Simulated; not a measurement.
Crystal: EuGe3Ir.

```
Ir Eu Ge
1.0
    -2.23615    2.23615    5.06737
     2.23615   -2.23615    5.06737
     2.23615    2.23615   -5.06737
Ir Eu Ge
1 1 3
Direct
  0.34772 0.34772 0.00000
  0.00035 0.00035 0.00000
  0.58438 0.58438 0.00000
  0.74508 0.24508 0.50000
  0.24508 0.74508 0.50000
```

The cell is a database's computed one.

Base run:

* Program: an electronic-structure code
* Functional: LDA
* Potentials or basis: built-in PAW
* Cutoff: 420 eV
* Density cutoff: 1680 eV
* k mesh: 8 × 8 × 8
* Occupations: fermi-dirac, width 0.05 eV
* Spin: collinear spin, ferromagnetic start
* Starting moments: [0.6, 7.0, 0.0, 0.0, 0.0] μB

Its results: band gap on the k mesh none (metal or under the smearing width); pressure -7.3 GPa; net moment 6.75 μB per cell; site moments Ir -0.03; Eu +6.69; Ge -0.01 μB; largest force 0.164 eV/Å.

Q: After a change of settings the same cell gave: band gap on the k mesh none (metal or under the smearing width); pressure -4.7 GPa; net moment 6.74 μB per cell; site moments Ir -0.03; Eu +6.69; Ge -0.01 μB; largest force 0.143 eV/Å. Which change was it?
A. functional from LDA to BLYP
B. functional from LDA to r2SCAN; cutoff from 420 eV to 500 eV; density cutoff from 1680 eV to 2000 eV
C. functional from LDA to PBEsol

A: C.

PBEsol binds less tightly than LDA, so the same cell stands under more pressure.

Caveats: without U or exact exchange the f levels are misplaced, which can close gaps and shift moments and volumes; the PAW data sets come from PBE, with cores solved anew for the run's functional, which leaves a small shift of forces and pressure.

Not every run made on this cell is shown here.

Wall time of the runs with 5 atoms in the input: BLYP band structure, 96 s; LDA band structure, 1.7 min; PBEsol band structure, 1.8 min; r2SCAN band structure, 4.6 min. They ran on 2 threads of various AMD EPYC, Arm Neoverse and Intel Xeon processors. Launch command: `dft run input.yaml --threads 2 --pin off --max-ram 5632MiB --backend cpu --events-out ev --progress --plain --runs-dir out`. Each time covers all that its run computed. The hosts were shared, and the program was a development build.
